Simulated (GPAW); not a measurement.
Wanted: an ASE script for a GPAW 26.7.0 run.

```yaml
Task: relaxation of cell and atoms
Functional: PBEsol
Potentials_or_basis: PAW data sets generated in the run's folder for this functional
Cutoff: 800 eV
Basis: pw
k_mesh: 7 × 7 × 7
Occupations: fermi-dirac, width 0.05 eV
Spin: no spin polarisation
Target_pressure: 2 GPa
Maxiter: 150
Optimizer: BFGS
Fmax: 0.02 eV/Å
Max_steps: 60
Target_pressure: 2 GPa
Convergence: density=1e-05 forces=0.0001
```

The system is NaI.

```
I Na
1.0
     0.00000    3.23640    3.23640
     3.23640    0.00000    3.23640
     3.23640    3.23640    0.00000
I Na
1 1
Direct
  0.50000 0.50000 0.50000
  0.00000 0.00000 0.00000
```

These files were run (other wordings do the same):

run.py

```python
from ase import Atoms
from ase.filters import FrechetCellFilter
from ase.io import write
from ase.optimize import BFGS
from ase.units import GPa
from gpaw import GPAW, PW, setup_paths

setup_paths.insert(0, '.')

atoms = Atoms(['I', 'Na'],
              cell=[[0.0, 3.2364, 3.2364],
                    [3.2364, 0.0, 3.2364],
                    [3.2364, 3.2364, 0.0]],
              scaled_positions=[[0.5, 0.5, 0.5],
                                [0.0, 0.0, 0.0]],
              pbc=True)

calc = GPAW(mode=PW(800),
            xc='PBEsol',
            kpts={'size': (7, 7, 7), 'gamma': True},
            occupations={'name': 'fermi-dirac', 'width': 0.05},
            nbands=15,
            convergence={'density': 1e-05, 'forces': 0.0001},
            maxiter=150,
            txt='gpaw.txt')
atoms.calc = calc
opt = BFGS(FrechetCellFilter(atoms, scalar_pressure=2 * GPa), trajectory='relax.traj', logfile='-')
done = opt.run(fmax=0.02, steps=60)
calc.write('gs.gpw')
write('result.traj', atoms)
print('Converged:', done)
print('Cell:', atoms.cell.cellpar().round(4))
print('Volume:', round(atoms.get_volume(), 4))
print(atoms.get_scaled_positions().round(5))
```

Potentials or basis: PAW data sets generated in the run's folder for this functional, pw.

Command:

```bash
$ gpaw-setup -f PBEsol I Na
$ OMP_NUM_THREADS=1 python run.py
```

Results of the run:

The relaxed volume is 30.01 Å³/atom. The relaxed cell is a = 4.395 Å, b = 4.395 Å, c = 4.395 Å, α = 60.00°, β = 60.00°, γ = 60.00°. The space group after relaxing (to 0.05 Å) is Fm-3m (No. 225) and the energy change on relaxing (the enthalpy is what falls) is +14.1 meV/atom. The ionic steps are 4, the pressure after relaxing is 1.9 GPa and the band gap on the k mesh is 3.87 eV, direct.

Caveat: the real-space grid changes only in steps as the cell moves; spin-orbit coupling is left out, which moves the levels of the heavy elements.

Run time: 59 s on 1 thread of Arm Neoverse V2, on a shared host, peak memory 0.21 GiB.
